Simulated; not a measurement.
# SnS: stress in a strained cell

Aim: deform SnS (equal xy, yz and zx engineering shear strains of -2 %) and compute stress, forces and field gradients with LAPW, PAW and all-electron datasets made for the crystal.

Method: DFT PBEsol, scalar-relativistic.

### 1 The starting structure

Symmetry: Fm-3m, No. 225, cubic system. Conventional cell: a = 5.800 Å, b = 5.800 Å, c = 5.800 Å, α = 90.00°, β = 90.00°, γ = 90.00°. Sn (site symmetry m-3m) is surrounded by 6 S at 2.90 Å. S (site symmetry m-3m) has 6 Sn at 2.90 Å as nearest neighbours.

Coordinates:

```
CELL_PARAMETERS angstrom
0.00000 2.90000 2.90000
2.90000 0.00000 2.90000
2.90000 2.90000 0.00000
ATOMIC_POSITIONS crystal
Sn 0.50000 0.50000 0.50000
S 0.00000 0.00000 0.00000
```

Atoms are numbered in the order of the input: Sn1, S2.

### 2 After the deformation

Space group Fm-3m before, R-3m after.

### 3 All-electron LAPW

input.yaml reads:

```yaml
crystal:
  lattice:
    - [-0.058, 2.871, 2.871]
    - [2.871, -0.058, 2.871]
    - [2.871, 2.871, -0.058]
  atoms:
    - { symbol: Sn, position: [0.5, 0.5, 0.5] }
    - { symbol: S, position: [0.0, 0.0, 0.0] }
kpoints:
  mp_grid: { grid: [9, 9, 9] }
  band_path:
    path:
      - [0.0, 0.0, 0.0]
      - [0.5, 0.5, 0.5]
      - [0.2551801333, 0.5, 0.7448198667]
      - [-0.2551801333, 0.2551801333, 0.5]
      - [0.0, 0.0, 0.5]
      - [0.0, 0.0, 0.0]
      - [-0.3775900666, 0.0, 0.3775900666]
      - [0.0, 0.3775900666, 0.6224099334]
      - [0.0, 0.5, 0.5]
    npoints: 5
scf:
  occupations: { method: fermi_dirac, width: 0.03 }
hamiltonian:
  xc: pbesol
  pseudopotentials: { kind: all_electron, lapw: { basis_error: 0.0005 } }
output:
  forces: true
  stress: true
  eigenvalues: true
```

The run is started by

```console
$ dft run input.yaml --threads 1 --pin off --max-ram 3072MiB --backend cpu --events-out ev --progress --plain --runs-dir out
```

What it wrote, shortened:

```text
LAPW: plane waves up to 7.178 Å⁻¹, error target 5.0e-4 eV per atom; small_component_spin mean_spin; S in spheres of 1.295 Å, 14 of its electrons in bands, Dirac shells []; Sn in spheres of 1.605 Å, 22 of its electrons in bands, Dirac shells []
[...]
Pseudopotentials: kind: all_electron
Pseudopotential: Sn, LAPW, valence charge 22, Koelling and Harmon's equation, gaussian nucleus
Pseudopotential: S, LAPW, valence charge 14, Koelling and Harmon's equation, gaussian nucleus
Functional definition: PBEsol
[...]
Crystal: 2 atoms, lattice volume = 48.763 Å³
Basis set: ecut = 196.28383956178675 eV, 319 PW (Γ), exchange–correlation at level 2
Bands: 22, of which v1, the nominal top of the filled ones, is band 18 counted from 1 (17 counted from 0)
Symmetry: 12 space group operations
Space group: R-3m (ITA 166), of the structure as read, at distance tolerance 3.7e-5 Å
k-points: 85 of 729
[...]
SCF iter   1: F=—  HF=-178861.722430 eV  |F-HF|=—  |Δ(HF+E_count)|=         —  Δρ=2.85e-2  dr2=8.55e-1  ethr=2.37e-3  ⟨swp⟩=2.0  Hψ=12267  notcnv=0
[...]
SCF iter   7: F=-178861.421644 eV  HF=-178861.421644 eV  |F-HF|=4.31e-9  |Δ(HF+E_count)|=   1.20e-8  Δρ=3.52e-6  dr2=6.03e-9  ethr=1.81e-9  ⟨swp⟩=2.0  Hψ=5612  notcnv=0
[...]
NSCF: frozen V_eff on 41 k-points
SCF converged after 7 iterations
Free energy (F): -178861.421644 eV
[...]
E sigma→0 (E₀):  -178861.421642 eV
Entropy (-TS):   -0.000004 eV (-0.002 meV/atom)
Fermi energy:    10.692172 eV
[...]
--- Forces (eV/Å), atoms counted from 1 ---
  atom   1  Sn     0.00000000     0.00000000     0.00000000
  atom   2  S     -0.00000000    -0.00000000     0.00000000
[...]
--- Stress (GPa, compression-positive) ---
       -1.690687       0.393916       0.393916
        0.393916      -1.690687       0.393916
        0.393916       0.393916      -1.690687
  P = ⅓ Tr σ = -1.6907 GPa (-16.907 kbar)
--- Band table (eV; the first three rows and the last of 85) ---
  k-point 0: bands = ["-194.9104", "-139.9731", "-139.9731", "-139.9680", "-118.8717", "-74.7092", "-74.7064", "-74.7064", "-11.0291", "-11.0291", "-11.0284", "-11.0206", "-11.0206", "-3.4805", "5.6661", "7.8662", "7.8662", "8.0983", "15.2919", "15.3236", "15.3236", "16.2418"]
[...]
```

It took 23 s on 1 thread of Intel Xeon Platinum 8175M at 2.50GHz (Skylake/Cascade Lake), shared host; peak memory 0.43 GiB.

This run gives: pressure -1.69 GPa; gap 0.20 eV, indirect from L to T–H2.

### 4 Frozen-core PAW

input.yaml reads:

```yaml
crystal:
  lattice:
    - [-0.058, 2.871, 2.871]
    - [2.871, -0.058, 2.871]
    - [2.871, 2.871, -0.058]
  atoms:
    - { symbol: Sn, position: [0.5, 0.5, 0.5] }
    - { symbol: S, position: [0.0, 0.0, 0.0] }
kpoints:
  mp_grid: { grid: [9, 9, 9] }
scf:
  occupations: { method: fermi_dirac, width: 0.03 }
hamiltonian:
  xc: pbesol
  pseudopotentials: { kind: paw }
output:
  forces: true
  stress: true
  eigenvalues: true
  efg: { contact_densities: true }
```

The run is started by

```console
$ dft run input.yaml --threads 1 --pin off --max-ram 3072MiB --backend cpu --events-out ev --progress --plain --runs-dir out
```

What it wrote, shortened:

```text
Sn: output.efg is read without spin–orbit coupling, which moves field gradients at and beside such atoms by some per cent and up to a factor of two; PAW files take it under magnetization.noncollinear and magnetization.spin_orbit
[...]
Pseudopotentials: kind: paw
Pseudopotential: Sn, paw, valence charge 14, recommended cutoff 420 eV (normal)
Pseudopotential: S, paw, valence charge 6, recommended cutoff 420 eV (normal)
[... 1 set-up line as earlier in the session ...]
[...]
Crystal: 2 atoms, lattice volume = 48.763 Å³
Basis set: ecut = 420 eV, 941 PW (Γ), exchange–correlation on 60×60×60 points (8 copies of the dense FFT grid, shifted against one another)
Bands: 14, of which v1, the nominal top of the filled ones, is band 10 counted from 1 (9 counted from 0)
[... 2 set-up lines as earlier in the session ...]
k-points: 85 of 729
[...]
--- Forces (eV/Å), atoms counted from 1 ---
  atom   1  Sn     0.00000000     0.00000000    -0.00000000
  atom   2  S      0.00000000     0.00000000    -0.00000000
[...]
--- Stress (GPa, compression-positive) ---
       -1.697222       0.394456       0.394456
        0.394456      -1.697222       0.394456
        0.394456       0.394456      -1.697222
  P = ⅓ Tr σ = -1.6972 GPa (-16.972 kbar)
--- PAW observables at the nuclei: V_zz in 10²¹ V/m², potentials from the cell's mean, atoms counted from 1 ---
  atom   1  Sn V_zz =    +0.141600   η = 0.0000   by run symmetry: allowed
            electrostatic potential = -8171.102842 V   contact ρ = 1234705.889339 e/Å³
  atom   2  S  V_zz =    -0.553975   η = 0.0000   by run symmetry: allowed
            electrostatic potential = -1634.922020 V   contact ρ = 19705.123348 e/Å³
--- Band table (eV; the first three rows and the last of 85) ---
  k-point 0: bands = ["-13.0136", "-13.0136", "-13.0131", "-13.0048", "-13.0048", "-5.4640", "3.6819", "5.8832", "5.8832", "6.1155", "13.3080", "13.3400", "13.3400", "14.2585"]
[...]
```

Wall time 6.6 s (1 thread of Intel Xeon Platinum 8175M at 2.50GHz (Skylake/Cascade Lake), shared host); peak memory 0.46 GiB.

This run gives: pressure -1.70 GPa; gap on the k mesh 0.50 eV (an odd mesh misses the zone boundary); Vzz Sn1 0.14 (η = 0.00), S2 -0.55 (η = 0.00) (10²¹ V/m²).

### 5 Datasets made for this crystal

Edit input.yaml of step 4 so:

```diff
@@ -14,3 +14,3 @@
   xc: pbesol
-  pseudopotentials: { kind: paw }
+  pseudopotentials: { kind: all_electron, datasets: crystal }
 output:
```

The run is started by

```console
$ dft run input.yaml --threads 1 --pin off --max-ram 3072MiB --backend cpu --events-out ev --progress --plain --runs-dir out
```

What it wrote, shortened:

```text
[...]
Sn: output.efg is read without spin–orbit coupling, which moves field gradients at and beside such atoms by some per cent and up to a factor of two; PAW files take it under magnetization.noncollinear and magnetization.spin_orbit
[...]
[... 1 set-up line as earlier in the session ...]
Pseudopotential: Sn, paw, valence charge 14, recommended cutoff 260 eV (normal), Koelling and Harmon's equation, gaussian nucleus
Pseudopotential: S, paw, valence charge 6, recommended cutoff 260 eV (normal), Koelling and Harmon's equation, gaussian nucleus
[... 1 set-up line as earlier in the session ...]
[...]
Crystal: 2 atoms, lattice volume = 48.763 Å³
Basis set: ecut = 260 eV, 483 PW (Γ), exchange–correlation on 48×48×48 points (8 copies of the dense FFT grid, shifted against one another)
Bands: 14, of which v1, the nominal top of the filled ones, is band 10 counted from 1 (9 counted from 0)
[... 1 set-up line as earlier in the session ...]
[...]
--- Forces (eV/Å), atoms counted from 1 ---
  atom   1  Sn    -0.00000000    -0.00000000     0.00000000
  atom   2  S      0.00000000     0.00000000    -0.00000000
[...]
--- Stress (GPa, compression-positive) ---
       -1.690791       0.393935       0.393935
        0.393935      -1.690791       0.393935
        0.393935       0.393935      -1.690791
  P = ⅓ Tr σ = -1.6908 GPa (-16.908 kbar)
--- PAW observables at the nuclei: V_zz in 10²¹ V/m², potentials from the cell's mean, atoms counted from 1 ---
  atom   1  Sn V_zz =    +0.162353   η = 0.0000   by run symmetry: allowed
            electrostatic potential = -8169.157005 V   contact ρ = 1234605.646038 e/Å³
  atom   2  S  V_zz =    -0.553042   η = 0.0000   by run symmetry: allowed
            electrostatic potential = -1633.495977 V   contact ρ = 19723.066146 e/Å³
--- Band table (eV; the first three rows and the last of 85) ---
  k-point 0: bands = ["-11.0290", "-11.0290", "-11.0282", "-11.0206", "-11.0206", "-3.4804", "5.6662", "7.8662", "7.8662", "8.0983", "15.2920", "15.3237"]
[...]
```

It took 12 s on 1 thread of Intel Xeon Platinum 8175M at 2.50GHz (Skylake/Cascade Lake), shared host; peak memory 0.5 GiB.

In short: pressure -1.69 GPa; gap on the k mesh 0.50 eV (an odd mesh misses the zone boundary); Vzz Sn1 0.16 (η = 0.00), S2 -0.55 (η = 0.00) (10²¹ V/m²).

### 6 Stress and forces compared

Stress (GPa, compression positive):

| method | xx | yy | zz | yz | xz | xy |
| --- | --- | --- | --- | --- | --- | --- |
| LAPW | -1.69 | -1.69 | -1.69 | 0.39 | 0.39 | 0.39 |
| PAW | -1.70 | -1.70 | -1.70 | 0.39 | 0.39 | 0.39 |
| crystal datasets | -1.69 | -1.69 | -1.69 | 0.39 | 0.39 | 0.39 |

```
          method  pressure (GPa)  gap on the k mesh (eV)  Vzz Sn1 (10²¹ V/m²)  Vzz S2 (10²¹ V/m²)  SCF cycles, all passes
            LAPW           -1.69                    0.50                    –                   –                       7
             PAW           -1.70                    0.50                 0.14               -0.55                       6
crystal datasets           -1.69                    0.50                 0.16               -0.55                       8
```

### 7 Outcome

| quantity | value |
| --- | --- |
| pressure | LAPW -1.69, PAW -1.70, crystal datasets -1.69 GPa |
| largest shear or deviatoric stress (LAPW) | 0.39 GPa |

In words: The largest part of the stress beyond the pressure is 0.39 GPa in size; the atoms are carried along and not relaxed. No run of the undeformed cell stands beside it, so the pressure holds what the given cell had before the change. PAW: stress within 0.01 GPa of LAPW. Crystal datasets: stress within 0.01 GPa of LAPW.
